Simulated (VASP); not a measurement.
A run of VASP 6.6.1 is set up as follows.

Contents of POSCAR:

```
SiO2
1.0
    3.9755720963      2.2952976200      2.6165425814
   -3.9755720963      2.2952976200      2.6165425814
    0.0000000000     -4.5905952400      2.6165425814
Si O
3 6
Direct
    0.2843290800      0.5000000000      0.7156709200
    0.5000000000      0.7156709200      0.2843290800
    0.7156709200      0.2843290800      0.5000000000
    0.3335183350      0.6664816650      0.0000000000
    0.6664816650      0.0000000000      0.3335183350
    0.0000000000      0.3335183350      0.6664816650
    0.6905117700      0.5000000000      0.3094882300
    0.5000000000      0.3094882300      0.6905117700
    0.3094882300      0.6905117700      0.5000000000
```

The input INCAR.step1:

```
PREC = Accurate
ENCUT = 520
EDIFF = 1E-6
ISMEAR = 0
SIGMA = 0.02
LREAL = F
LASPH = T
NELM = 100
ALGO = Normal
ISIF = 2
LWAVE = F
LCHARG = T
GGA = CA
NBANDS = 34
KPAR = 2
```

File KPOINTS.step1:

```
Automatic mesh
0
Gamma
  6 6 6
```

File INCAR.step2:

```
PREC = Accurate
ENCUT = 520
EDIFF = 1E-6
ISMEAR = 0
SIGMA = 0.05
LREAL = F
LASPH = T
NELM = 100
ALGO = Normal
ISIF = 2
LWAVE = F
LCHARG = F
GGA = CA
NBANDS = 34
ICHARG = 11
KPAR = 2
```

File KPOINTS.step2:

```
path GPZQGFP1Q1LZ
15
line-mode
reciprocal
 0.0000000000  0.0000000000  0.0000000000  G
 0.4416253284 -0.5583746716  0.4416253284  P

 0.4416253284 -0.5583746716  0.4416253284  P
 0.5000000000 -0.5000000000  0.5000000000  Z

 0.5000000000 -0.5000000000  0.5000000000  Z
 0.3832506568  0.3832506568  0.3832506568  Q

 0.3832506568  0.3832506568  0.3832506568  Q
 0.0000000000  0.0000000000  0.0000000000  G

 0.0000000000  0.0000000000  0.0000000000  G
 0.5000000000 -0.5000000000  0.0000000000  F

 0.5000000000 -0.5000000000  0.0000000000  F
 0.5583746716 -0.4416253284 -0.4416253284  P1

 0.5583746716 -0.4416253284 -0.4416253284  P1
 0.6167493432 -0.3832506568 -0.3832506568  Q1

 0.6167493432 -0.3832506568 -0.3832506568  Q1
 0.5000000000  0.0000000000  0.0000000000  L

 0.5000000000  0.0000000000  0.0000000000  L
 0.5000000000 -0.5000000000  0.5000000000  Z
```

Potentials or basis: VASP PAW LDA potentials, release 64 (Si, O).

Launch:

```bash
$ cat potpaw_LDA.64/Si/POTCAR potpaw_LDA.64/O/POTCAR > POTCAR
$ cp INCAR.step1 INCAR
$ cp KPOINTS.step1 KPOINTS
$ mpirun -np 2 vasp_std > vasp.out
$ cp INCAR.step2 INCAR
$ cp KPOINTS.step2 KPOINTS
$ mpirun -np 2 vasp_std > vasp.out
```

Question: What does it give for the band gap on the k mesh?

Answer: 5.55 eV, indirect (least direct gap 5.56 eV).

Question: Estimate the band gap along the path.

Answer: 5.54 eV, indirect (least direct gap 5.56 eV).

Levels at the corners of the path, in eV from the valence-band top:
```csv
point,band 20,band 21,band 22,band 23,band 24,band 25,band 26,band 27,band 28,band 29
Γ,-0.83,-0.83,-0.37,-0.37,-0.02,5.54,9.03,9.11,9.28,9.28
P,-1.01,-0.98,-0.94,-0.91,-0.62,8.49,8.91,8.97,9.62,9.79
P,-1.01,-0.98,-0.94,-0.91,-0.62,8.49,8.91,8.97,9.62,9.79
Z,-1.03,-0.99,-0.99,-0.80,-0.80,8.54,8.93,9.29,9.29,9.95
Z,-1.03,-0.99,-0.99,-0.80,-0.80,8.54,8.93,9.29,9.29,9.95
Q,-0.99,-0.99,-0.95,-0.73,-0.41,8.41,8.65,8.88,9.55,9.74
Q,-0.99,-0.99,-0.95,-0.73,-0.41,8.41,8.65,8.88,9.55,9.74
Γ,-0.83,-0.83,-0.37,-0.37,-0.02,5.54,9.03,9.11,9.28,9.28
Γ,-0.83,-0.83,-0.37,-0.37,-0.02,5.54,9.03,9.11,9.28,9.28
F,-1.04,-0.99,-0.82,-0.46,-0.17,7.82,8.42,8.67,8.99,9.50
F,-1.04,-0.99,-0.82,-0.46,-0.17,7.82,8.42,8.67,8.99,9.50
P1,-1.01,-0.98,-0.94,-0.91,-0.62,8.49,8.91,8.97,9.62,9.79
P1,-1.01,-0.98,-0.94,-0.91,-0.62,8.49,8.91,8.97,9.62,9.79
Q1,-0.99,-0.99,-0.95,-0.73,-0.41,8.41,8.65,8.88,9.55,9.74
Q1,-0.99,-0.99,-0.95,-0.73,-0.41,8.41,8.65,8.88,9.55,9.74
L,-1.09,-0.86,-0.80,-0.30,-0.06,7.14,7.64,8.67,9.42,10.19
L,-1.09,-0.86,-0.80,-0.30,-0.06,7.14,7.64,8.67,9.42,10.19
Z,-1.03,-0.99,-0.99,-0.80,-0.80,8.54,8.93,9.29,9.29,9.95
```

Caveat: the log is that of the step along the path at fixed density, whose energy, stress, charges and moments have no meaning.

Cost: the LDA band structure behind this (9 atoms in its input) took 3 min on 2 MPI ranks of Intel Xeon 6975P-C (Granite Rapids). The host was shared with other jobs.
